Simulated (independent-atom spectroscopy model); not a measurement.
Simulated characterisation of Mo₆PbS₈

Density 6.177 g/cm³ (from a cell in the Crystallography Open Database); formula mass 1040 g/mol; mass fractions Mo 55.4 %, Pb 19.9 %, S 24.7 %.

**Electron-excited X-ray lines.** Simulated for a thin foil from relativistic binary-encounter-Bethe cross sections with tabulated yields, Coster-Kronig feeding and branching; no absorption or detector response. Only a fixed set of main lines is modelled (Kα, Kβ; from Sc Lℓ, Lη, Lα, Lβ1-4,6,15, Lγ1-3; from Gd Mα and Mβ, which are rough), and Siegbahn partners within 80 eV are merged at their weighted mean. Lines under 0.5 % are left out.

Conditions: 300 keV beam, spectrum up to 40 keV.

Peaks as energy (keV) (assignment, relative intensity): 2.016 (Mo Lℓ, 3.4), 2.120 (Mo Lη, 1.0), 2.293 (Mo Lα1,2, 88.1), 2.307 (S Kα1,2, 100.0), 2.347 (Pb Mα1,2, 22.0), 2.395 (Mo Lβ1, 31.7), 2.444 (Pb Mβ, 11.4), 2.458 (Mo Lβ6, 0.57), 2.464 (S Kβ1,3, 6.2), 2.467 (Mo Lβ3,4, 7.0), 2.518 (Mo Lβ2,15, 3.0), 2.623 (Mo Lγ1, 1.1), 2.831 (Mo Lγ2,3, 1.1), 9.184 (Pb Lℓ, 0.76), 10.450 (Pb Lα2, 1.5), 10.551 (Pb Lα1, 13.0), 12.307 (Pb Lβ4, 0.65), 12.614 (Pb Lβ1, 5.0), 12.620 (Pb Lβ2,15, 2.8), 12.794 (Pb Lβ3, 0.71), 14.765 (Pb Lγ1, 1.0), 17.374 (Mo Kα2, 14.7), 17.479 (Mo Kα1, 28.1), 19.601 (Mo Kβ1,3, 7.2), 19.965 (Mo Kβ2, 1.1).

**Photoelectron survey.** Peak areas are calculated for a homogeneous solid (computed cross sections, dipole angular factors, TPP-2M paths, tabulated binding energies of the elements, no chemical shifts). The TPP-2M gap parameter is set to 0, which shortens the paths if the solid is an insulator. Listed are full shells bound by more than 14 eV, with kinetic energy above 150 eV and area above 1 % of the strongest (a doublet is listed only if both partners pass the cuts on binding and kinetic energy, and then whole if its stronger partner passes 1 %); Auger lines and the 2s levels of N, O and F are left out, and shallow levels are bands in real solids.

Conditions: photon energy 1486.7 eV, 54.7° between source and analyser.

Peaks as binding energy (eV) (assignment, relative intensity): 18.1 (Pb 5d5/2, 5.3), 20.7 (Pb 5d3/2, 3.8), 35.5 (Mo 4p3/2, 17.3), 37.6 (Mo 4p1/2, 8.9), 63.2 (Mo 4s, 8.7), 83.3 (Pb 5p3/2, 4.4), 106.4 (Pb 5p1/2, 1.7), 136.9 (Pb 4f7/2, 40.0), 141.7 (Pb 4f5/2, 31.3), 147.0 (Pb 5s, 1.7), 162.5 (S 2p3/2, 27.5), 163.6 (S 2p1/2, 14.0), 227.9 (Mo 3d5/2, 100.0), 230.9 (S 2s, 34.6), 231.1 (Mo 3d3/2, 68.8), 394.0 (Mo 3p3/2, 97.1), 411.6 (Mo 3p1/2, 48.9), 412.2 (Pb 4d5/2, 34.8), 434.3 (Pb 4d3/2, 23.3), 506.3 (Mo 3s, 35.7), 643.5 (Pb 4p3/2, 14.3), 761.9 (Pb 4p1/2, 4.2), 891.8 (Pb 4s, 3.5).

**X-ray fluorescence.** Simulated primary fluorescence of a thick homogeneous sample (Sherman equation, xraylib cascade cross sections); no secondary enhancement or detector response. Only a fixed set of main lines is modelled (Kα, Kβ; from Sc Lℓ, Lη, Lα, Lβ1-4,6,15, Lγ1-3; from Gd Mα and Mβ, which are rough), and Siegbahn partners within 80 eV are merged at their weighted mean. Lines under 1 keV or 0.3 % are left out.

Conditions: 8.048 keV photons, incidence 45°, take-off 45° from the surface.

| energy (keV) | assignment | relative intensity | depth (μm) |
| --- | --- | --- | --- |
| 2.016 | Mo Lℓ | 2.9 | 1.1 |
| 2.120 | Mo Lη | 1.0 | 1.2 |
| 2.293 | Mo Lα1,2 | 99.5 | 1.5 |
| 2.307 | S Kα1,2 | 100.0 | 1.5 |
| 2.347 | Pb Mα1,2 | 36.8 | 1.5 |
| 2.395 | Mo Lβ1 | 41.0 | 1.6 |
| 2.444 | Pb Mβ | 22.8 | 1.6 |
| 2.458 | Mo Lβ6 | 0.74 | 1.7 |
| 2.464 | S Kβ1,3 | 7.0 | 1.7 |
| 2.467 | Mo Lβ3,4 | 14.6 | 1.7 |
| 2.518 | Mo Lβ2,15 | 2.1 | 0.91 |
| 2.623 | Mo Lγ1 | 0.50 | 0.56 |
| 2.831 | Mo Lγ2,3 | 0.75 | 0.55 |

The depth is the 1/e sampling depth of each line in this geometry.

**Core-loss edges.** Calculated core-loss signals from Born partial cross sections, each subshell integrated from its own tabulated edge; fine structure, white lines and giant resonances are missing. Listed are K, p, d and f edges from 35 to 3200 eV; where a pair is split by more than 0.35 of the window only the lower edge is given, and overlap of windows is ignored.

Conditions: 300 keV beam, collection semi-angle 20 mrad, window 100 eV.

```
edge (eV)  assignment  relative intensity  cross section (b)
       36     Mo N2,3               100.0             122000
       83     Pb O2,3                 5.8              42000
      137     Pb N6,7                 2.0              14300
      162      S L2,3                48.2              43900
      228     Mo M4,5                21.7              26400
      394     Mo M2,3                 2.8               3410
      412     Pb N4,5                0.29               2140
      644       Pb N3               0.080                584
     2472         S K               0.050               45.4
     2484       Pb M5               0.022                158
     2520       Mo L3               0.077               93.6
```
